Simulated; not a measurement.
## BaAu₅ at several levels of theory

One geometry, relaxed with PBE, and single points on it; plane waves with PAW potentials, scalar-relativistic unless the row names spin-orbit coupling. No spin polarisation. Meshes are on the primitive cell of 6 atoms. Gaps are the least over mesh and band path; pressure is positive in compression. Smearing is Gaussian, 0.10 eV.

```yaml
crystal:
  lattice:
    - [5.85371, 0.00000, 0.00000]
    - [-2.92686, 5.06946, 0.00000]
    - [0.00000, 0.00000, 4.60785]
  atoms:
    - { symbol: Ba, position: [0.00000, 0.00000, 0.00000] }
    - { symbol: Au, position: [0.33333, 0.66667, 0.00000] }
    - { symbol: Au, position: [0.66667, 0.33333, 0.00000] }
    - { symbol: Au, position: [0.50000, 0.00000, 0.50000] }
    - { symbol: Au, position: [0.50000, 0.50000, 0.50000] }
    - { symbol: Au, position: [0.00000, 0.50000, 0.50000] }
```

| level | cutoff (eV) | k mesh | gap (eV) | pressure (GPa) | rough cost with bands (core-min) |
| --- | --- | --- | --- | --- | --- |
| PBE | 420 | 9×9×8 | 0 | 0.0 | 2 |

Task: What do r2SCAN, PBE with spin-orbit coupling, LDA give on the same cell?

Result:
```
                       level cutoff (eV) k mesh gap (eV) pressure (GPa) rough cost with bands (core-min)
                      r2SCAN          500   9×9×8         0            -2.2                               2.9
PBE with spin-orbit coupling          420   9×9×8         0            -1.1                                 8
                         LDA          420   9×9×8         0            -8.5                               1.9
```

Spin-orbit coupling is left out except in a row that names it, which matters for the bands of heavy elements.

Hardware used for the timed runs behind this: one thread of Intel Xeon Platinum 8488C (Sapphire Rapids). The hosts were shared with other jobs. The program was a development build.
